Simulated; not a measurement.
Structure: a 6-atom cell of Ti2FeNiSb2 (R3m) from a materials database, at its r2SCAN minimum. It is trigonal, R3m (No. 160); conventional cell a = 4.176 Å, c = 20.228 Å, 16.97 Å³ an atom. Ti has 3 Fe at 2.55 Å and 1 Ni at 2.62 Å and 6 Sb at 2.88–2.96 Å; Ti has 1 Fe at 2.39 Å and 3 Ni at 2.57 Å and 6 Sb at 2.92–3.01 Å; Fe has 4 Ti at 2.39–2.55 Å and 4 Sb at 2.52–2.56 Å; Ni has 4 Sb at 2.55–2.57 Å and 4 Ti at 2.57–2.62 Å; Sb has 1 Fe at 2.56 Å and 3 Ni at 2.57 Å and 6 Ti at 2.96–3.01 Å; Sb has 3 Fe at 2.52 Å and 1 Ni at 2.55 Å and 6 Ti at 2.88–2.92 Å.

```cif
data_structure
_symmetry_space_group_name_H-M 'R3m:H'
_symmetry_Int_Tables_number 160
_cell_length_a 4.1760
_cell_length_b 4.1760
_cell_length_c 20.2283
_cell_angle_alpha 90.000
_cell_angle_beta 90.000
_cell_angle_gamma 120.000
_cell_volume 305.50
loop_
_atom_site_label
_atom_site_type_symbol
_atom_site_symmetry_multiplicity
_atom_site_Wyckoff_symbol
_atom_site_fract_x
_atom_site_fract_y
_atom_site_fract_z
_atom_site_occupancy
Ti1 Ti 3 a 0.33333 0.66667 0.29492 1
Ti2 Ti 3 a 0.00000 0.00000 0.12098 1
Fe1 Fe 3 a 0.00000 0.00000 0.00284 1
Ni1 Ni 3 a 0.33333 0.66667 0.16556 1
Sb1 Sb 3 a 0.66667 0.33333 0.20965 1
Sb2 Sb 3 a 0.33333 0.66667 0.03938 1
```

The questions ask for values computed with a PAW code on this geometry. The values are computed, non-magnetic, and not measurements.

Problem. What gap does r2SCAN give, and where are the band edges?

Solution. The r2SCAN gap is indirect, 1.09 eV (F to k = (0.281, -0.406, -0.406)), below the direct gap of 1.25 eV at F.

Problem. Estimate the gap with LDA on 8×8×8.

Solution. LDA gives an indirect gap of 0.95 eV, from F to k = (0.281, -0.406, -0.406); the least direct gap is 0.99 eV at F. The gap differs by -0.15 eV from r2SCAN's.

Problem. How does the gap change from r2SCAN to PBE+SOC (8×8×8)?

Solution. PBE+SOC gives an indirect gap of 0.96 eV, from F to k = (0.281, -0.406, -0.406); the least direct gap is 1.04 eV at F. The gap differs by -0.13 eV from r2SCAN's.

Problem. How does the gap change from r2SCAN to PBE0 (4×4×4)?

Solution. The PBE0 gap is indirect, 2.17 eV (Γ to k = (0.281, -0.406, -0.406)), below the direct gap of 2.38 eV at F. The gap differs by +1.08 eV from r2SCAN's.

Problem. Order these levels by the gap that they give, smallest first.
A. DDH-PBE0
B. PBE0
C. r2SCAN
D. Hartree-Fock
E. HSE06
F. LDA

Solution. F (0.95 eV), C (1.09 eV), A (1.18 eV), E (1.51 eV), B (2.17 eV), D (4.08 eV).

Problem. Roughly how does the cost of the PBE+SOC run (8×8×8) compare with r2SCAN's (8×8×8)?

Solution. About 2.8 times as much (8 core-minutes against 2.7 core-minutes, on 4 threads of Arm Neoverse V1, on a shared host).

Only the levels marked +SOC include spin-orbit coupling.

Where an edge lies off the special points, it is a point of the mesh or the k point where a search put PBE's edge or least direct gap, reused for the other functionals, whose own edges may lie a little apart.

Coordinates of k points refer to the reciprocal vectors of the primitive cell of the runs.

PBE's own run along the path (1.01 eV) came before the search for the edges and missed one, so it isn't listed.
